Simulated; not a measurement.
CaGe2Au2 under changes of volume

One of the cells (20.076 Å³/atom); the others are scaled copies at fixed shape and fractional positions:

```xyz
5
Lattice="-2.2150 2.2150 5.1150 2.2150 -2.2150 5.1150 2.2150 2.2150 -5.1150" Properties=species:S:1:pos:R:3 pbc="T T T"
Au    2.2150    0.0000    2.5575
Au    0.0000    2.2150    2.5575
Ge    0.0000    0.0000    6.3528
Ge    0.0000    0.0000    3.8772
Ca    0.0000    0.0000    0.0000
```

| Property | Result |
| --- | --- |
| Program | unnamed code |
| Functional | PBE |
| Potentials or basis | built-in PAW |
| Cutoff | 420 eV (not typed: the program's choice for these potentials) |
| k mesh | 9 × 9 × 9 |
| Occupations | fermi-dirac, width 0.05 eV |
| Spin | no spin polarisation |

```tsv
volume (Å³/atom)	energy over the lowest point (meV/atom)	pressure (GPa)	largest force (eV/Å)
18.872	79.19	12.2	0.961
19.273	52.12	9.5	0.811
19.675	31.47	7.1	0.676
20.076	?	?	?
20.478	6.67	3.0	0.444
20.879	1.33	1.3	0.344
21.281	0.00	-0.2	0.252
```

Problem. What does the run at 20.076 Å³/atom give?

Solution. Energy over the lowest point 16.53 meV/atom; pressure 4.9 GPa; largest force 0.554 eV/Å.

Worked out: A Birch-Murnaghan fit of order 3 (a polynomial in V^(-2/3)) to the other rows has its minimum at 21.22 Å³/atom with B0 = V·E''(V) = 76 GPa and B' = 5.2 at fixed shape and positions, which overstates the stiffness. It gives 16.54 meV/atom at 20.076 Å³/atom, against the run's 16.53, and -dE/dV = 4.9 GPa, against 4.9.

Energies are extrapolated to zero smearing.

Time and hardware: 7 timed runs behind this (PBE single point; inputs of 5 atoms) took 7.7 to 11 s of wall time each (median 10 s), on 2 threads of Arm Neoverse V2. Launch command: `dft run input.yaml --threads 2 --pin off --max-ram 5120MiB --backend cpu --events-out ev --progress --plain --runs-dir out`. The hosts were shared with other jobs. The program was a development build.
